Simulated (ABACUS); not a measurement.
# TiRh (Pm-3m) in ABACUS: reference runs

Reference runs on TiRh: the cell as given and a disturbed copy.

Program: ABACUS 3.10.1. These are calculated values, not measurements. Logs are shortened: lines on timing, memory, paths and dates and some standing lists are left out, and cuts for length are marked.

**1. The crystal as given**

It takes space group Pm-3m (No. 221, cubic). The conventional cell has a = 3.115 Å, b = 3.115 Å, c = 3.115 Å, α = 90.00°, β = 90.00°, γ = 90.00°. Rh (site symmetry m-3m) has 8 Ti at 2.70 Å as nearest neighbours. Ti (site symmetry m-3m) is surrounded by 8 Rh at 2.70 Å.

The cell comes from a database or a generator and needn't be the stable form of this composition.

**2. Single point, PBE**

Contents of INPUT:

```
INPUT_PARAMETERS
suffix              TiRh
calculation         scf
basis_type          pw
pseudo_dir          ./
symmetry            1
dft_functional      pbe
ecutwfc             89
pseudo_rcut         10
nspin               1
nbands              19
ks_solver           dav
smearing_method     fd
smearing_sigma      0.00367493
scf_thr             1e-08
scf_nmax            100
mixing_type         broyden
mixing_beta         0.7
cal_force           1
cal_stress          1
kpar                4
```

Contents of STRU:

```
ATOMIC_SPECIES
Rh 102.9055 Rh.upf
Ti 47.8670 Ti.upf

LATTICE_CONSTANT
1.8897261246

LATTICE_VECTORS
3.1152020000 0.0000000000 0.0000000000
0.0000000000 3.1152020000 0.0000000000
0.0000000000 0.0000000000 3.1152020000

ATOMIC_POSITIONS
Direct

Rh
0.0
1
0.0000000000 0.0000000000 0.0000000000 1 1 1

Ti
0.0
1
0.5000000000 0.5000000000 0.5000000000 1 1 1
```

Contents of KPT:

```
K_POINTS
0
Gamma
9 9 9 0 0 0
```

Potentials or basis: PseudoDojo NC SR 0.4.1 PBE standard, plane waves.

Started as:

```sh
$ OMP_NUM_THREADS=1 mpirun -np 4 abacus > log
```

running log:

```text
ABACUS v3.10.1

               Atomic-orbital Based Ab-initio Computation at UStc

 ------------------------------------------------------------------------------------

 READING GENERAL INFORMATION
                           global_out_dir = OUT.TiRh/
                           global_in_card = INPUT
                               pseudo_dir = ./
                              orbital_dir =
                                    DSIZE = 4
                                    GSIZE = 1

 READING UNITCELL INFORMATION
                                    ntype = 2
                  lattice constant (Bohr) = 1.88973
              lattice constant (Angstrom) = 1

 READING ATOM TYPE 1
                               atom label = Rh
                      L=0, number of zeta = 1
                      L=1, number of zeta = 1
                      L=2, number of zeta = 1
             number of atom for this type = 1

 READING ATOM TYPE 2
                               atom label = Ti
                      L=0, number of zeta = 1
                      L=1, number of zeta = 1
                      L=2, number of zeta = 1
             number of atom for this type = 1

                        TOTAL ATOM NUMBER = 2
DIRECT COORDINATES
    atom                   x                   y                   z     mag                  vx                  vy                  vz
taud_Rh1            0.0000000000        0.0000000000        0.0000000000  0.0000        0.0000000000        0.0000000000        0.0000000000
taud_Ti1            0.5000000000        0.5000000000        0.5000000000  0.0000        0.0000000000        0.0000000000        0.0000000000

                          Volume (Bohr^3) = 204.012
                             Volume (A^3) = 30.2314

 Lattice vectors: (Cartesian coordinate: in unit of a_0)
              +3.1152                  +0                  +0
                   +0             +3.1152                  +0
                   +0                  +0             +3.1152
 Reciprocal vectors: (Cartesian coordinate: in unit of 2 pi/a_0)
            +0.321006                  -0                  +0
                   -0           +0.321006                  -0
                   +0                  -0           +0.321006
 The esolver type has been set to : ksdft_pw

                PAO radial cut off (Bohr) = 10

 Read in pseudopotential file is Rh.upf
                     pseudopotential type = NC
          exchange-correlation functional = PBE
                 nonlocal core correction = 1
                        valence electrons = 17
                                     lmax = 2
                           number of zeta = 4
                     number of projectors = 6
                           L of projector = 0
[... 5 lines left out ...]
                PAO radial cut off (Bohr) = 10

 Read in pseudopotential file is Ti.upf
                     pseudopotential type = NC
          exchange-correlation functional = PBE
                 nonlocal core correction = 1
                        valence electrons = 12
                                     lmax = 2
                           number of zeta = 4
                     number of projectors = 6
                           L of projector = 0
                           L of projector = 0
                           L of projector = 1
                           L of projector = 1
                           L of projector = 2
                           L of projector = 2
     initial pseudo atomic orbital number = 20

 SETUP THE ELECTRONS NUMBER
            electron number of element Rh = 17
      total electron number of element Rh = 17
            electron number of element Ti = 12
      total electron number of element Ti = 12
            AUTOSET number of electrons:  = 29
                           occupied bands = 15
                                   NBANDS = 19
                                   NLOCAL = 18

%%%%%%%%%%%%%%%%%%%%%%%%%%%%%%%%%%%%%%%%%%%%%%%%%%%%%%%%%%%%%%%%%%%%%%%%%%%%%%%%%%%%%%%%%%%%%%%%%%%%%%%%%%
 Warning: the number of valence electrons in pseudopotential > 9 for Rh: [Kr] 4d8 5s1
 Warning: the number of valence electrons in pseudopotential > 4 for Ti: [Ar] 3d2 4s2
 Pseudopotentials with additional electrons can yield (more) accurate outcomes, but may be less efficient.
 If you're confident that your chosen pseudopotential is appropriate, you can safely ignore this warning.
%%%%%%%%%%%%%%%%%%%%%%%%%%%%%%%%%%%%%%%%%%%%%%%%%%%%%%%%%%%%%%%%%%%%%%%%%%%%%%%%%%%%%%%%%%%%%%%%%%%%%%%%%%

 SETUP THE PLANE WAVE BASIS
 energy cutoff for charge/potential (unit:Ry) = 356
            fft grid for charge/potential = [ 36, 36, 36 ]
                        fft grid division = [ 1, 1, 1 ]
        big fft grid for charge/potential = [ 36, 36, 36 ]
                                     nbxx = 46656
                                     nrxx = 46656

 SETUP PLANE WAVES FOR CHARGE/POTENTIAL
                    number of plane waves = 23031
                         number of sticks = 973

 PARALLEL PW FOR CHARGE/POTENTIAL
     PROC   COLUMNS(POT)             PW
        1            973          23031
 --------------- sum -------------------
        1            973          23031
                            number of |g| = 263
                                  max |g| = 32.1501
                                  min |g| = 0

----------- Double Check Mixing Parameters Begin ------------
mixing_type: broyden
mixing_beta: 0.7
mixing_gg0: 1
mixing_gg0_min: 0.1
mixing_ndim: 8
----------- Double Check Mixing Parameters End ------------

 LATTICE VECTORS: (CARTESIAN COORDINATE: IN UNIT OF A0)
              +3.1152                  +0                  +0
                   +0             +3.1152                  +0
                   +0                  +0             +3.1152
                       right hand lattice = 1
                                   NORM_A = 3.1152
                                   NORM_B = 3.1152
                                   NORM_C = 3.1152
                           ALPHA (DEGREE) = 90
                           BETA  (DEGREE) = 90
                           GAMMA (DEGREE) = 90

 The lattice vectors have been changed (STRU_SIMPLE.cif)

(for optimal symmetric configuration:)
                             BRAVAIS TYPE = 1
                     BRAVAIS LATTICE NAME = 01. Cubic P (simple)
                                    ibrav = 1
                                    IBRAV = 1
                                  BRAVAIS = SIMPLE CUBIC
                       LATTICE CONSTANT A = 3.1152
Original cell was already a primitive cell.
                        ROTATION MATRICES = 48
              PURE POINT GROUP OPERATIONS = 48
                   SPACE GROUP OPERATIONS = 48
                              POINT GROUP = O_h
               POINT GROUP IN SPACE GROUP = O_h

 SETUP K-POINTS
                                    nspin = 1
                   Input type of k points = Monkhorst-Pack(Gamma)
                                   nkstot = 729
                       right hand lattice = 1
(for reciprocal lattice: )
                             BRAVAIS TYPE = 1
                     BRAVAIS LATTICE NAME = 01. Cubic P (simple)
                                    ibrav = 1
                       right hand lattice = 1
(for k-lattice: )
                             BRAVAIS TYPE = 1
                     BRAVAIS LATTICE NAME = 01. Cubic P (simple)
                                    ibrav = 1
                       right hand lattice = 1
                        ROTATION MATRICES = 48
                               nkstot_ibz = 35
K-POINTS REDUCTION ACCORDING TO SYMMETRY
     IBZ    DIRECT_X    DIRECT_Y    DIRECT_Z  WEIGHT  ibz2bz
       1  0.00000000  0.00000000  0.00000000  0.0014       0
       2  0.11111111  0.00000000  0.00000000  0.0082       1
       3  0.22222222  0.00000000  0.00000000  0.0082       2
       4  0.33333333  0.00000000  0.00000000  0.0082       3
       5  0.44444444  0.00000000  0.00000000  0.0082       4
       6  0.11111111  0.11111111  0.00000000  0.0165      10
[... 22 lines left out ...]
      29  0.33333333  0.33333333  0.22222222  0.0329     192
      30  0.44444444  0.33333333  0.22222222  0.0658     193
[... 5 further k points ...]

                               nkstot now = 35
[... K-POINTS DIRECT COORDINATES: 35 rows ...]

           k-point number in this process = 9
       minimum distributed K point number = 8
[... stars of the k points ...]

[... K-POINTS CARTESIAN COORDINATES: 9 rows ...]

[... K-POINTS DIRECT COORDINATES: 9 rows ...]

 SETUP PLANE WAVES FOR WAVE FUNCTIONS
     energy cutoff for wavefunc (unit:Ry) = 89
              fft grid for wave functions = [ 36, 36, 36 ]
                    number of plane waves = 3407
                         number of sticks = 277

 PARALLEL PW FOR WAVE FUNCTIONS
     PROC   COLUMNS(POT)             PW
        1            277           3407
 --------------- sum -------------------
        1            277           3407

 SETUP NONLOCAL PSEUDOPOTENTIALS IN PLANE WAVE BASIS
 Rh non-local projectors:
 projector 1 L=0
 projector 2 L=0
 projector 3 L=1
 projector 4 L=1
 projector 5 L=2
 projector 6 L=2
 Ti non-local projectors:
 projector 1 L=0
 projector 2 L=0
 projector 3 L=1
 projector 4 L=1
 projector 5 L=2
 projector 6 L=2
      TOTAL NUMBER OF NONLOCAL PROJECTORS = 36

 Init Non-Local PseudoPotential table :
 Init Non-Local-Pseudopotential done.

                                     npwx = 2945

 Make real space PAO into reciprocal space.
       max mesh points in Pseudopotential = 1001
     dq(describe PAO in reciprocal space) = 0.01
                                    max q = 1136

 number of pseudo atomic orbitals for Rh is 4
WARNING: norm of atomic wavefunction # 3 of atomic type Rh is 0.999998, renormalized
WARNING: norm of atomic wavefunction # 4 of atomic type Rh is 0.999701, renormalized

 number of pseudo atomic orbitals for Ti is 4
WARNING: norm of atomic wavefunction # 3 of atomic type Ti is 0.999984, renormalized
WARNING: norm of atomic wavefunction # 4 of atomic type Ti is 0.999619, renormalized

 -------------------------------------------
 SELF-CONSISTENT
 -------------------------------------------
                                 init_chg = atomic

 PW ALGORITHM --------------- ION=   1  ELEC=   1--------------------------------

 Density error is 0.365968829058
                          Error Threshold = 0.01
----------------------------------------------------------
     Energy           Rydberg                 eV
----------------------------------------------------------
 E_KohnSham     -353.2011648374      -4805.5483820256
 E_Harris       -360.3412908300      -4902.6947799630
 E_Fermi        1.4309361907         19.4688856686
----------------------------------------------------------
[... 111 lines left out ...]
 Density error is 1.6562790925e-10
                          Error Threshold = 1.00043579376e-10
----------------------------------------------------------
     Energy           Rydberg                 eV
----------------------------------------------------------
 E_KohnSham     -353.3949963595      -4808.1855951781
 E_KS(sigma->0) -353.3939223766      -4808.1709828910
 E_Harris       -353.3951021125      -4808.1870340212
 E_band         -19.2425431815       -261.8082312790
 E_one_elec     -99.2606540395       -1350.5104821445
 E_Hartree      65.4548734372        890.5592406143
 E_xc           -55.3146427331       -752.5943240048
 E_Ewald        -264.2724250582      -3595.6108050690
 E_entropy(-TS) -0.0021479658        -0.0292245741
 E_descf        0.0000000000         0.0000000000
 E_exx          0.0000000000         0.0000000000
 E_Fermi        1.3605767035         18.5115957339
----------------------------------------------------------

 charge density convergence is achieved
 final etot is -4808.1855952 eV
 EFERMI = 18.511595734 eV

 STATE ENERGY(eV) AND OCCUPATIONS    NSPIN == 1
 1/9 kpoint (Cartesian) = 0.0000 0.0000 0.0000 (2945 pws)
       1       -60.4215     0.00274348
       2       -39.1042     0.00274348
       3       -28.2838     0.00274348
       4       -28.2838     0.00274348
       5       -28.2838     0.00274348
       6       -15.2544     0.00274348
[... 11 lines left out ...]
      18        20.9061    4.36530e-24
      19        20.9061    4.36530e-24
[... 88 lines left out ...]
       3       -28.2931      0.0329218
       4       -28.2906      0.0329218
       5       -28.2816      0.0329218
       6       -15.2812      0.0329218
[... 11 lines left out ...]
      18        20.2212    4.65261e-17
      19        20.9215    3.85068e-23

[... levels at 3 further k points ...]

------------------------------------------------------------------------------------------
 TOTAL-FORCE (eV/Angstrom)
------------------------------------------------------------------------------------------
                       Rh1         0.0000000000         0.0000000000         0.0000000000
                       Ti1         0.0000000000         0.0000000000         0.0000000000
------------------------------------------------------------------------------------------

----------------------------------------------------------------
 TOTAL-STRESS (KBAR)
----------------------------------------------------------------
        -7.1212065786        -0.0000000000        -0.0000000000
        -0.0000000000        -7.1212065786        -0.0000000000
        -0.0000000000        -0.0000000000        -7.1212065786
----------------------------------------------------------------
 TOTAL-PRESSURE: -7.121207 KBAR

 --------------------------------------------
 !FINAL_ETOT_IS -4808.1855951780917167 eV
 --------------------------------------------
```

Wall time 8.4 s (4 MPI ranks of AMD EPYC 7R43 (Zen 3), shared host); peak memory 0.32 GiB.

What came out:

```yaml
Free_energy: -4808.1856 eV
Pressure: -0.7 GPa
Band_gap_on_the_k_mesh: none (metal or under the smearing width)
```

**3. Single point, PBE (atoms moved at random, drawn with an rms of 0.05 Å)**

INPUT is that of step 2.

Changes to STRU since step 2:

```diff
@@ -18,3 +18,3 @@
 1
-0.0000000000 0.0000000000 0.0000000000 1 1 1
+-0.0093810000 0.0090520000 0.0154530000 1 1 1
 
@@ -23,2 +23,2 @@
 1
-0.5000000000 0.5000000000 0.5000000000 1 1 1
+0.5074960000 0.4973840000 0.4860700000 1 1 1
```

KPT is that of step 2.

Potentials or basis: PseudoDojo NC SR 0.4.1 PBE standard, plane waves.

Started as:

```sh
$ OMP_NUM_THREADS=1 mpirun -np 4 abacus > log
```

running log:

```text
ABACUS v3.10.1

               Atomic-orbital Based Ab-initio Computation at UStc

 ------------------------------------------------------------------------------------

 READING GENERAL INFORMATION
                           global_out_dir = OUT.TiRh/
                           global_in_card = INPUT
                               pseudo_dir = ./
                              orbital_dir =
                                    DSIZE = 4
                                    GSIZE = 1

 READING UNITCELL INFORMATION
                                    ntype = 2
                  lattice constant (Bohr) = 1.88973
              lattice constant (Angstrom) = 1

 READING ATOM TYPE 1
                               atom label = Rh
                      L=0, number of zeta = 1
                      L=1, number of zeta = 1
                      L=2, number of zeta = 1
             number of atom for this type = 1

 READING ATOM TYPE 2
                               atom label = Ti
                      L=0, number of zeta = 1
                      L=1, number of zeta = 1
                      L=2, number of zeta = 1
             number of atom for this type = 1

                        TOTAL ATOM NUMBER = 2
DIRECT COORDINATES
    atom                   x                   y                   z     mag                  vx                  vy                  vz
[... 341 lines left out ...]
 E_KohnSham     -353.3931990301      -4808.1611412568
 E_KS(sigma->0) -353.3921200740      -4808.1464613063
 E_Harris       -353.3932814093      -4808.1622620843
 E_band         -19.2412931838       -261.7912241884
 E_one_elec     -99.6269198276       -1355.4937838446
 E_Hartree      65.6433878820        893.1241112195
 E_xc           -55.3216685942       -752.6899157490
 E_Ewald        -264.0858405781      -3593.0721929817
 E_entropy(-TS) -0.0021579122        -0.0293599011
 E_descf        0.0000000000         0.0000000000
 E_exx          0.0000000000         0.0000000000
 E_Fermi        1.3601591297         18.5059143506
----------------------------------------------------------

 charge density convergence is achieved
 final etot is -4808.1611413 eV
 EFERMI = 18.505914351 eV

 STATE ENERGY(eV) AND OCCUPATIONS    NSPIN == 1
 1/92 kpoint (Cartesian) = 0.0000 0.0000 0.0000 (2945 pws)
       1       -60.4266     0.00274348
       2       -39.0838     0.00274348
       3       -28.2961     0.00274348
       4       -28.2909     0.00274348
       5       -28.2841     0.00274348
       6       -15.2393     0.00274348
[... 104 lines left out ...]
       6       -15.2584     0.00548697
[... 11 lines left out ...]
      18        20.5954    3.89052e-21
      19        20.8034    6.08176e-23

[... levels at 86 further k points ...]

------------------------------------------------------------------------------------------
 TOTAL-FORCE (eV/Angstrom)
------------------------------------------------------------------------------------------
                       Rh1         0.2095171165        -0.1450493097        -0.3615070409
                       Ti1        -0.2095171165         0.1450493097         0.3615070409
------------------------------------------------------------------------------------------

----------------------------------------------------------------
 TOTAL-STRESS (KBAR)
----------------------------------------------------------------
         0.8488242294        -0.6837709032        -1.6013153754
        -0.6837709032         2.0974657977         1.1277228290
        -1.6013153754         1.1277228290        -4.2871605605
----------------------------------------------------------------
 TOTAL-PRESSURE: -0.446957 KBAR

 --------------------------------------------
 !FINAL_ETOT_IS -4808.1611412567981461 eV
 --------------------------------------------
```

It took 54 s on 4 MPI ranks of AMD EPYC 7R43 (Zen 3), shared host; peak memory 0.64 GiB.

What came out:

* Free energy: -4808.1611 eV
* Pressure: 0.0 GPa
* Largest force: 0.442 eV/Å
* Band gap on the k mesh: none (metal or under the smearing width)

Forces on the atoms (eV/Å):
```
Rh   0.210 -0.145 -0.362
Ti  -0.210  0.145  0.362
```

Levels at points of the mesh, in eV from the Fermi level:
```
           k point  band 11  band 12  band 13  band 14  band 15  band 16  band 17  band 18
(0.00, 0.00, 0.00)    -5.14    -2.40    -2.34    -2.34     0.70     0.76     2.37     2.38
```
